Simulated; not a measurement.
# HgPd: what changed settings do

All trials start from this input:

```yaml
crystal:
  lattice:
    - [3.0299525574, 0.0, 0.0]
    - [0.0, 3.0299525574, 0.0]
    - [0.0, 0.0, 3.692]
  atoms:
    - { symbol: Hg, position: [0.0, 0.0, 0.0] }
    - { symbol: Pd, position: [0.5, 0.5, 0.5] }
basis:
  ecutwfc: 420
kpoints:
  mp_grid: { grid: [6, 6, 4] }
hamiltonian:
  xc: pbe
scf:
  occupations: { method: gaussian, width: 0.1 }
output:
  forces: true
  stress: true
  eigenvalues: true
```

Command:

```bash
dft run input.yaml --threads 1 --pin off --max-ram 1331MiB --backend cpu --events-out ev --progress --plain --runs-dir out
```

The run converges in 6 SCF iterations on 30 irreducible k-points: pressure 8.18 GPa, no gap.

These settings were drawn at random to show what each does; none of the numbers is a converged property of the crystal. Each trial's input is given as a difference from the reference's; energies are extrapolated to zero smearing where there is one, and pressure is positive in compression.

Problem. Trial 1:

```diff
 scf:
-  occupations: { method: gaussian, width: 0.1 }
+  occupations: { method: fermi_dirac, width: "3000 K" }
+magnetization:
+  spin_polarized: true
+  initial_magnetization: 0.0
```

What does the program give?

Solution. The run converges in 9 SCF iterations on 30 irreducible k-points: energy 1.05 meV per atom above the reference, pressure 8.53 GPa, no gap, cell moment 0.00 μB. It warns that no starting moments were given.

Problem. Trial 2:

```diff
 scf:
-  occupations: { method: gaussian, width: 0.1 }
+  occupations: { method: fixed }
+  max_iter: 74
```

What does the program give?

Solution. The run converges in 7 SCF iterations on 30 irreducible k-points: energy 310 meV per atom above the reference, pressure 13.22 GPa, no gap. It warns that bands overlap at the filling; that the bands looked metallic on the way.

Problem. Trial 3:

```diff
 basis:
-  ecutwfc: 420
+  ecutwfc: "19 Ha"
+  ecutrho_ratio: 5
```

What happens?

Solution. The run converges in 6 SCF iterations on 30 irreducible k-points: energy 1.97 meV per atom below the reference, pressure 8.16 GPa, no gap.

Problem. Trial 4:

```diff
 kpoints:
-  mp_grid: { grid: [6, 6, 4] }
+  mp_grid: { grid: [2, 7, 1], shift: [0, 0, 0.5] }
 scf:
+  max_iter: 100
 output:
-  stress: true
+  stress: false
```

How does this run end?

Solution. The run converges in 8 SCF iterations on 8 irreducible k-points: energy 896 meV per atom above the reference, no gap. It warns that the mesh lowers the symmetry.

Timing: 5 timed runs behind this (PBE single point; inputs of 2 atoms) took 1.9 to 12 s of wall time each (median 4.9 s), on one thread (processor not recorded). The program was a development build.
